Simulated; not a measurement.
The system is VO2.

```xyz
12
Lattice="5.4365 0.0000 0.0000 0.0000 4.5050 0.0000 -2.0368 0.0000 5.0376" Properties=species:S:1:pos:R:3 pbc="T T T"
V     0.8552    0.0190    1.2351
V     3.5629    2.2715    1.2837
V     2.5445    4.4860    3.8025
V    -0.1632    2.2335    3.7540
O     1.9734    1.3453    0.5085
O     2.4447    3.5978    2.0103
O     1.4263    3.1596    4.5291
O     0.9550    0.9072    3.0274
O    -1.2905    3.5964    4.5386
O     3.6718    1.3439    3.0178
O     4.6902    0.9086    0.4990
O    -0.2721    3.1611    2.0198
```

The cell is a database's computed one.

- Program: an electronic-structure code
- Task: relaxation of cell and atoms
- Functional: exchange-only PBE
- Potentials or basis: built-in PAW
- Cutoff: 420 eV (not typed: the program's choice for these potentials)
- k mesh: 5 × 6 × 5
- Occupations: fermi-dirac, width 0.05 eV
- Spin: collinear spin, ferromagnetic start
- Starting moments: [2.0, 2.0, 2.0, 2.0, 0.0, 0.0, 0.0, 0.0, 0.0, 0.0, 0.0, 0.0] μB

At the start: volume 10.28 Å³/atom.

Problem. Where does the relaxation end?

Solution. It ends after 20 steps and the volume is 11.33 Å³/atom (+10.2 %); space group P2_1/c (No. 14, to 0.05 Å); moment 4.00 μB per cell.

The path:
```tsv
step	energy change (eV)	largest force (eV/Å)	volume (Å³)
1	0.0000	0.2538	123.38
2	-0.4205	0.5040	128.26
3	-0.4789	0.4065	129.86
4	-0.5351	0.4065	129.14
5	-0.5908	0.1024	131.03
6	-0.5993	0.1326	132.34
7	-0.6099	0.1934	133.22
8	-0.6128	0.1065	133.59
9	-0.6135	0.0537	133.65
10	-0.6155	0.0152	133.50
11	-0.6153	0.0020	133.57
12	-0.7271	0.0076	133.57
13	-0.7306	0.0254	134.85
14	-0.7279	0.0423	135.64
15	-0.7274	0.0277	135.80
16	-0.7274	0.0157	135.83
17	-0.7277	0.0075	135.79
18	-0.7405	0.0074	135.79
19	-0.7400	0.0020	135.91
20	-0.7405	0.0020	135.91
```

Final structure:
```xyz
12
Lattice="5.6196 0.0000 -0.2294 0.0000 4.7838 0.0000 -2.3180 0.0000 5.1501" Properties=species:S:1:pos:R:3 pbc="T T T"
V     0.9492    0.0531    1.0321
V     3.5114    2.4451    1.3136
V     2.3524    4.7307    3.8887
V    -0.2098    2.3388    3.6071
O     2.0354    1.4612    0.4295
O     2.4252    3.8531    1.9162
O     1.2662    3.3227    4.4912
O     0.8764    0.9308    3.0046
O    -1.5185    3.8637    4.6411
O     3.6611    1.4718    2.8547
O     4.8201    0.9202    0.2797
O    -0.3595    3.3121    2.0660
```

Caveat: the plane-wave basis is chosen anew once the cell has moved, so the energies of steps on either side of that aren't comparable; the pressure holds a Pulay correction of +0.8 GPa for the finite cutoff; the PAW data sets come from PBE, with cores solved anew for the run's functional, which leaves a small shift of forces and pressure.

Time and hardware: the run behind this (12 atoms in its input) needed 12 min of wall time on 2 threads of Arm Neoverse V1, with a peak memory of 0.9 GiB. The command was `dft run input.yaml --threads 2 --pin off --max-ram 5120MiB --backend cpu --events-out ev --progress --plain --runs-dir out`. The host was shared with other jobs. The program was a development build.
